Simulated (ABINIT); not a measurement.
# TaRu (P4/mmm) in ABINIT: further runs

One crystal, TaRu, is run at these levels: RPBE, BLYP, AM05, r2SCAN; tasks: single point.

All numbers are computed with ABINIT 10.8.3 (patched build); they aren't measurements. Logs are shortened: lines on timing, memory, paths and dates and some standing lists are left out, and cuts for length are marked. The log counts tension as positive stress, the text compression.

### 1 The crystal as given

The structure is tetragonal, space group P4/mmm (No. 123). The conventional cell has a = 3.053 Å, b = 3.053 Å, c = 3.389 Å, α = 90.00°, β = 90.00°, γ = 90.00°. Ta (site symmetry 4/mmm) has 8 Ru at 2.74 Å and 4 Ta at 3.05 Å as nearest neighbours. Around Ru (site symmetry 4/mmm) lie 8 Ta at 2.74 Å and 4 Ru at 3.05 Å.

### 2 Single point, RPBE

run.abi

```
# Pseudopotentials
pp_dirpath "./"
pseudos "Ta.GGA_PBE-JTH.xml, Ru.GGA_PBE-JTH.xml"

# Structure
acell 3*1.0 Angstrom
rprim
     3.0530000000     0.0000000000     0.0000000000
     0.0000000000     3.0530000000     0.0000000000
     0.0000000000     0.0000000000     3.3890000000
ntypat 2
znucl 73 44
natom 2
typat 1 2
xred
     0.5000000000     0.5000000000     0.5000000000
     0.0000000000     0.0000000000     0.0000000000

# Plane-wave basis
ecut 625.861884 eV
pawecutdg 45.0
pawxcdev 0

# k points
kptopt 1
ngkpt 9 9 8
nshiftk 1
shiftk 0.0 0.0 0.0

# Exchange and correlation
ixc 15

# Bands and occupations
nband 19
occopt 3
tsmear 0.00183747

# SCF cycle
nstep 100
tolvrs 1.0e-9

# Output
iomode 3
prtwf 0
prtden 0
prteig 0
prtebands 0
```

Potentials or basis: JTH PAW PBE v2.0.

Launch:

```sh
$ abinit run.abi > log 2>&1
```

run.abo:

```text
.Version 10.8.3 of ABINIT
 Symmetries : space group P4/m m m (#123); Bravais tP (primitive tetrag.)
================================================================================
 Values of the parameters that define the memory need of the present run
     intxc =       0    ionmov =       0      iscf =      17    lmnmax =      18
     lnmax =       6     mgfft =      30  mpssoang =       3    mqgrid =    3001
     natom =       2  nloc_mem =       2    nspden =       1   nspinor =       1
    nsppol =       1      nsym =      16    n1xccc =       1    ntypat =       2
    occopt =       3   xclevel =       2
       mpw =        1144          nfft =       21870          nkpt =          75
 PAW method is used; the additional fine FFT grid is defined by:
   mgfftf=        40    nfftf =     51840
================================================================================
================================================================================

--------------------------------------------------------------------------------
------------- Echo of variables that govern the present computation ------------
--------------------------------------------------------------------------------
 -outvars: echo values of preprocessed input variables --------
            acell      1.8897261259E+00  1.8897261259E+00  1.8897261259E+00 Bohr
              amu      1.80947900E+02  1.01070000E+02
             ecut      2.30000000E+01 Hartree
                       outvar_i_n : Printing only first  50 k-points.
              ixc          15
                       outvar_i_n : Printing only first  50 k-points.
         kptrlatt        9    0    0      0    9    0      0    0    8
          kptrlen      5.12342547E+01
            natom           2
            nband          19
            ngfft          27      27      30
          ngfftdg          36      36      40
             nkpt          75
            nstep         100
             nsym          16
           ntypat           2
                       prtocc : prtvol=0, do not print more k-points.
           occopt           3
        pawecutdg      4.50000000E+01 Hartree
         pawxcdev           0
           prtden           0
        prtebands           0
           prteig           0
            prtwf           0
            rprim      3.0530000000E+00  0.0000000000E+00  0.0000000000E+00
                       0.0000000000E+00  3.0530000000E+00  0.0000000000E+00
                       0.0000000000E+00  0.0000000000E+00  3.3890000000E+00
          spgroup         123
           tolvrs      1.00000000E-09
           tsmear      1.83747000E-03 Hartree
            typat      1  2
           useylm           1
                       outvars : Printing only first  50 k-points.
           xangst      1.5265000000E+00  1.5265000000E+00  1.6945000000E+00
                       0.0000000000E+00  0.0000000000E+00  0.0000000000E+00
            xcart      2.8846669312E+00  2.8846669312E+00  3.2021409204E+00
                       0.0000000000E+00  0.0000000000E+00  0.0000000000E+00
             xred      5.0000000000E-01  5.0000000000E-01  5.0000000000E-01
                       0.0000000000E+00  0.0000000000E+00  0.0000000000E+00
            znucl       73.00000   44.00000

================================================================================

 chkinp: Checking input parameters for consistency.

================================================================================
== DATASET  1 ==================================================================

--- !DatasetInfo
iteration_state: {dtset: 1, }
dimensions: {natom: 2, nkpt: 75, mband: 19, nsppol: 1, nspinor: 1, nspden: 1, mpw: 1144, }
cutoff_energies: {ecut:  23.0, pawecutdg:  45.0, }
electrons: {nelect:   2.90000000E+01, charge:   0.00000000E+00, occopt:   3.00000000E+00, tsmear:   1.83747000E-03, }
meta: {optdriver: 0, ionmov: 0, optcell: 0, iscf: 17, paral_kgb: 0, }
...

 Exchange-correlation functional for the present dataset will be:
  GGA: RPBE functional - ixc=15
  Hammer, L. B. Hansen, and J. K. Norskov, PRB 59, 7413 (1999)

 Real(R)+Recip(G) space primitive vectors, cartesian coordinates (Bohr,Bohr^-1):
 R(1)=  5.7693339  0.0000000  0.0000000  G(1)=  0.1733302  0.0000000  0.0000000
 R(2)=  0.0000000  5.7693339  0.0000000  G(2)=  0.0000000  0.1733302  0.0000000
 R(3)=  0.0000000  0.0000000  6.4042818  G(3)=  0.0000000  0.0000000  0.1561455
 Unit cell volume ucvol=  2.1316789E+02 bohr^3
 Angles (23,13,12)=  9.00000000E+01  9.00000000E+01  9.00000000E+01 degrees

 Coarse grid specifications (used for wave-functions):

 getcut: wavevector=  0.0000  0.0000  0.0000  ngfft=  27  27  30
         ecut(hartree)=     23.000   => boxcut(ratio)=   2.08746

 Fine grid specifications (used for densities):

 getcut: wavevector=  0.0000  0.0000  0.0000  ngfft=  36  36  40
         ecut(hartree)=     45.000   => boxcut(ratio)=   2.06636
[... 48 lines left out ...]

 Cartesian components of stress tensor (hartree/bohr^3)
  sigma(1 1)= -2.20796299E-04  sigma(3 2)=  0.00000000E+00
  sigma(2 2)= -2.20796299E-04  sigma(3 1)=  0.00000000E+00
  sigma(3 3)= -2.37327687E-04  sigma(2 1)=  0.00000000E+00

--- !ResultsGS
iteration_state: {dtset: 1, }
comment   : Summary of ground state results
lattice_vectors:
- [  5.7693339,   0.0000000,   0.0000000, ]
- [  0.0000000,   5.7693339,   0.0000000, ]
- [  0.0000000,   0.0000000,   6.4042818, ]
lattice_lengths: [   5.76933,    5.76933,    6.40428, ]
lattice_angles: [ 90.000,  90.000,  90.000, ] # degrees, (23, 13, 12)
lattice_volume:   2.1316789E+02
convergence: {deltae:  1.165E-12, res2:  1.174E-10, residm:  7.511E-04, diffor: null, }
etotal    :  -1.54507758E+02
entropy   :   0.00000000E+00
fermie    :   2.81667127E-01
cartesian_stress_tensor: # hartree/bohr^3
- [ -2.20796299E-04,   0.00000000E+00,   0.00000000E+00, ]
- [  0.00000000E+00,  -2.20796299E-04,   0.00000000E+00, ]
- [  0.00000000E+00,   0.00000000E+00,  -2.37327687E-04, ]
pressure_GPa:   6.6582E+00
xred      :
- [  5.0000E-01,   5.0000E-01,   5.0000E-01, Ta]
- [  0.0000E+00,   0.0000E+00,   0.0000E+00, Ru]
cartesian_forces: # hartree/bohr
- [ -0.00000000E+00,  -0.00000000E+00,  -0.00000000E+00, ]
- [ -0.00000000E+00,  -0.00000000E+00,  -0.00000000E+00, ]
force_length_stats: {min:   0.00000000E+00, max:   0.00000000E+00, mean:   0.00000000E+00, }
...

 Integrated electronic density in atomic spheres:
 ------------------------------------------------
 Atom  Sphere_radius  Integrated_density
    1        2.41973         10.54495072
    2        2.21047         13.78194623

================================================================================

 ----iterations are completed or convergence reached----

 Mean square residual over all n,k,spin=   92.970E-08; max=  75.110E-05
 reduced coordinates (array xred) for    2 atoms
       0.500000000000      0.500000000000      0.500000000000
       0.000000000000      0.000000000000      0.000000000000
 rms dE/dt=  0.0000E+00; max dE/dt=  0.0000E+00; dE/dt below (all hartree)
    1       0.000000000000      0.000000000000      0.000000000000
    2       0.000000000000      0.000000000000      0.000000000000

 cartesian coordinates (angstrom) at end:
    1      1.52650000000000     1.52650000000000     1.69450000000000
    2      0.00000000000000     0.00000000000000     0.00000000000000

 cartesian forces (hartree/bohr) at end:
    1     -0.00000000000000    -0.00000000000000    -0.00000000000000
    2     -0.00000000000000    -0.00000000000000    -0.00000000000000
 frms,max,avg= 0.0000000E+00 0.0000000E+00   0.000E+00  0.000E+00  0.000E+00 h/b

 cartesian forces (eV/Angstrom) at end:
    1     -0.00000000000000    -0.00000000000000    -0.00000000000000
    2     -0.00000000000000    -0.00000000000000    -0.00000000000000
 frms,max,avg= 0.0000000E+00 0.0000000E+00   0.000E+00  0.000E+00  0.000E+00 e/A
 length scales=  1.889726125908  1.889726125908  1.889726125908 bohr
              =  1.000000000000  1.000000000000  1.000000000000 angstroms
 Fermi (or HOMO) energy (hartree) =   0.28167   Average Vxc (hartree)=  -0.47137
 Eigenvalues (hartree) for nkpt=  75  k points:
 kpt#   1, nband= 19, wtk=  0.00154, kpt=  0.0000  0.0000  0.0000 (reduced coord)
  -2.40175   -2.23769   -1.29982   -1.29800   -1.29800   -1.00241   -0.99737   -0.99737
  -0.03882    0.06459    0.07290    0.19300    0.19300    0.22420    0.29682    0.34582
   0.43934    0.44277    0.44277
      occupation numbers for kpt#   1
   2.00000    2.00000    2.00000    2.00000    2.00000    2.00000    2.00000    2.00000
   2.00000    2.00000    2.00000    2.00000    2.00000    2.00000    0.00053    0.00000
   0.00000    0.00000    0.00000
 prteigrs : prtvol=0 or 1, do not print more k-points.

--- !EnergyTerms
iteration_state     : {dtset: 1, }
comment             : Components of total free energy in Hartree
kinetic             :  1.74610993982077E+01
hartree             :  2.34217582569419E+01
xc                  : -1.20719086360171E+01
Ewald energy        : -1.28832618219827E+02
psp_core            :  1.48379639377997E+01
local_psp           : -5.99107158102431E+01
PAW spherical_terms : -9.41256123881043E+00
internal            : -1.54506982311948E+02
'-kT*entropy'       : -7.76574174391590E-04
total_energy        : -1.54507758886123E+02
total_energy_eV     : -4.20437030505119E+03
...

--- !EnergyTermsDC
iteration_state     : {dtset: 1, }
comment             : '"Double-counting" decomposition of free energy'
band_energy         : -2.10671228539516E+01
Ewald energy        : -1.28832618219827E+02
psp_core            :  1.48379639377997E+01
xc_dc               : -2.64129597568679E+01
PAW spherical_terms :  6.96775519690494E+00
internal            : -1.54506981695942E+02
'-kT*entropy'       : -7.76574174391590E-04
total_energy_dc     : -1.54507758270116E+02
total_energy_dc_eV  : -4.20437028828880E+03
...

--- !EnergyTermsWithPAWCore
iteration_state     : {dtset: 1, }
comment             : 'Components of total free energy, including PAW core contributions'
Total energy        : -2.01367606772865E+04
Total energy DC     : -2.01367606766705E+04
Total energy (eV)   : -5.47949172532526E+05
Total energy DC (eV): -5.47949172515763E+05
...

 Cartesian components of stress tensor (hartree/bohr^3)
  sigma(1 1)= -2.20796299E-04  sigma(3 2)=  0.00000000E+00
  sigma(2 2)= -2.20796299E-04  sigma(3 1)=  0.00000000E+00
  sigma(3 3)= -2.37327687E-04  sigma(2 1)=  0.00000000E+00

-Cartesian components of stress tensor (GPa)         [Pressure=  6.6582E+00 GPa]
- sigma(1 1)= -6.49605139E+00  sigma(3 2)=  0.00000000E+00
- sigma(2 2)= -6.49605139E+00  sigma(3 1)=  0.00000000E+00
- sigma(3 3)= -6.98242162E+00  sigma(2 1)=  0.00000000E+00

== END DATASET(S) ==============================================================
================================================================================

 -outvars: echo values of variables after computation  --------
            acell      1.8897261259E+00  1.8897261259E+00  1.8897261259E+00 Bohr
           etotal     -1.5450775827E+02
            fcart     -0.0000000000E+00 -0.0000000000E+00 -0.0000000000E+00
                      -0.0000000000E+00 -0.0000000000E+00 -0.0000000000E+00
            rprim      3.0530000000E+00  0.0000000000E+00  0.0000000000E+00
                       0.0000000000E+00  3.0530000000E+00  0.0000000000E+00
                       0.0000000000E+00  0.0000000000E+00  3.3890000000E+00
           strten     -2.2079629881E-04 -2.2079629881E-04 -2.3732768699E-04
                       0.0000000000E+00  0.0000000000E+00  0.0000000000E+00
           xangst      1.5265000000E+00  1.5265000000E+00  1.6945000000E+00
                       0.0000000000E+00  0.0000000000E+00  0.0000000000E+00
             xred      5.0000000000E-01  5.0000000000E-01  5.0000000000E-01
                       0.0000000000E+00  0.0000000000E+00  0.0000000000E+00
 Calculation completed.
```

Wall time 63 s (1 thread of Intel Xeon Platinum 8488C (Sapphire Rapids), shared host); peak memory 0.15 GiB.

What came out:

```
Free energy                                           : -4204.3703 eV
Pressure                                              : 6.7 GPa
Band gap on the k mesh                                : none (metal or under the smearing width)
Valence electrons inside the program's atomic spheres : Ta 10.54; Ru 13.78
```

Levels at points of the mesh, in eV from the Fermi level:
| k point | band 10 | band 11 | band 12 | band 13 | band 14 | band 15 | band 16 | band 17 | band 18 | band 19 |
| --- | --- | --- | --- | --- | --- | --- | --- | --- | --- | --- |
| (0.00, 0.00, 0.00) | -5.91 | -5.68 | -2.41 | -2.41 | -1.56 | 0.41 | 1.75 | 4.29 | 4.38 | 4.38 |
| (0.00, 0.00, 0.50) | -4.89 | -3.94 | -2.56 | -1.89 | -1.89 | -0.91 | 0.00 | 0.79 | 0.79 | 3.06 |

Caveat: the PAW data sets were made with another functional, which shifts forces and pressure a little.

### 3 Single point, BLYP

run.abi, as its differences from that of step 2:

```diff
@@ -30,3 +30,3 @@
 # Exchange and correlation
-ixc 15
+ixc -106131
```

Potentials or basis: JTH PAW PBE v2.0.

Launch:

```sh
$ abinit run.abi > log 2>&1
```

Run time: 67 s. Hardware: 1 thread of Intel Xeon Platinum 8488C (Sapphire Rapids), shared host; peak memory 0.15 GiB.

It converged, with:

```yaml
Free_energy: -4205.3580 eV
Pressure: 12.7 GPa
Band_gap_on_the_k_mesh: none (metal or under the smearing width)
Valence_electrons_inside_the_program's_atomic_spheres: Ta 10.60; Ru 13.83
```

Stress tensor (GPa, compression positive):
```
12.32  0.00  0.00
 0.00 12.32  0.00
 0.00  0.00 13.42
```

Levels at points of the mesh, in eV from the Fermi level:
```csv
k point,band 10,band 11,band 12,band 13,band 14,band 15,band 16,band 17,band 18,band 19
"(0.00, 0.00, 0.00)",-5.80,-5.60,-2.43,-2.43,-1.59,0.38,1.70,4.16,4.27,4.27
"(0.00, 0.00, 0.50)",-4.72,-3.85,-2.54,-1.87,-1.87,-0.91,0.03,0.73,0.73,2.92
```

Caveat: the PAW data sets were made with another functional, which shifts forces and pressure a little. The run has no spin-orbit coupling, so splittings on Ta are missing.

### 4 Single point, AM05

run.abi, as its differences from that of step 3:

```diff
@@ -30,3 +30,3 @@
 # Exchange and correlation
-ixc -106131
+ixc -120135
```

Launch:

```sh
$ abinit run.abi > log 2>&1
```

Wall time 68 s (1 thread of Intel Xeon Platinum 8488C (Sapphire Rapids), shared host); peak memory 0.15 GiB.

Results (log left out):

```
Free energy                                           : -4210.0778 eV
Pressure                                              : -6.3 GPa
Band gap on the k mesh                                : none (metal or under the smearing width)
Valence electrons inside the program's atomic spheres : Ta 10.56; Ru 13.76
```

Stress tensor (GPa, compression positive):
```
-6.53  0.00  0.00
 0.00 -6.53  0.00
 0.00  0.00 -5.96
```

Levels at points of the mesh, in eV from the Fermi level:
| k point | band 10 | band 11 | band 12 | band 13 | band 14 | band 15 | band 16 | band 17 | band 18 | band 19 |
| --- | --- | --- | --- | --- | --- | --- | --- | --- | --- | --- |
| (0.00, 0.00, 0.00) | -5.92 | -5.69 | -2.39 | -2.39 | -1.53 | 0.41 | 1.74 | 4.30 | 4.41 | 4.41 |
| (0.00, 0.00, 0.50) | -4.91 | -3.95 | -2.56 | -1.85 | -1.85 | -0.86 | 0.00 | 0.79 | 0.79 | 3.04 |

Caveat: the PAW data sets were made with another functional, which shifts forces and pressure a little.

### 5 Single point, r2SCAN

run.abi, as its differences from that of step 4:

```diff
@@ -21,3 +21,2 @@
 pawecutdg 45.0
-pawxcdev 0
 
@@ -30,3 +29,5 @@
 # Exchange and correlation
-ixc -120135
+ixc -497498
+usekden 1
+pawxcdev 0
 
@@ -39,3 +40,3 @@
 nstep 100
-tolvrs 1.0e-9
+tolvrs 1.0e-7
```

Launch:

```sh
$ abinit run.abi > log 2>&1
```

Wall time 4.5 min (1 thread of Intel Xeon Platinum 8488C (Sapphire Rapids), shared host); peak memory 0.16 GiB.

Results (log left out):

```
Free energy                                           : -2654.6312 eV
Pressure                                              : -0.6 GPa
Band gap on the k mesh                                : none (metal or under the smearing width)
Valence electrons inside the program's atomic spheres : Ta 10.53; Ru 13.79
```

Stress tensor (GPa, compression positive):
```
-0.41  0.00  0.00
 0.00 -0.41  0.00
 0.00  0.00 -0.84
```

Levels at points of the mesh, in eV from the Fermi level:
| k point | band 12 | band 13 | band 14 | band 15 | band 16 | band 17 |
| --- | --- | --- | --- | --- | --- | --- |
| (0.00, 0.00, 0.00) | -2.58 | -2.58 | -1.71 | 0.48 | 1.88 | 4.45 |
| (0.00, 0.00, 0.50) | -2.68 | -2.07 | -2.07 | -1.05 | -0.02 | 0.81 |

Caveat: totals of a meta-GGA on PAW files have another zero than those of a GGA; the PAW data sets were made with another functional, which shifts forces and pressure a little. Spin-orbit coupling is left out, which matters for the levels of Ta.

### 6 The runs side by side

| level | gap on the mesh (eV) | pressure (GPa) |
| --- | --- | --- |
| RPBE | none | 6.7 |
| BLYP | none | 12.7 |
| AM05 | none | -6.3 |
| r2SCAN | none | -0.6 |

Alike in all rows: task single point; potentials or basis JTH PAW PBE v2.0; no spin polarisation; cell as given; k mesh 9 × 9 × 8; cutoff (eV) 626; smearing fermi-dirac 0.05 eV.

Every run on the cell as given and a fine mesh finds a metal. The pressure there spans -6.3 GPa (AM05) to 12.7 GPa (BLYP); a positive pressure means that this level wants a larger cell, a negative one a smaller.

Caveats: the PAW data sets were made with another functional, which shifts forces and pressure a little; totals of a meta-GGA on PAW files have another zero than those of a GGA (some runs).

Absolute energies hang on the potentials; compare differences alone.
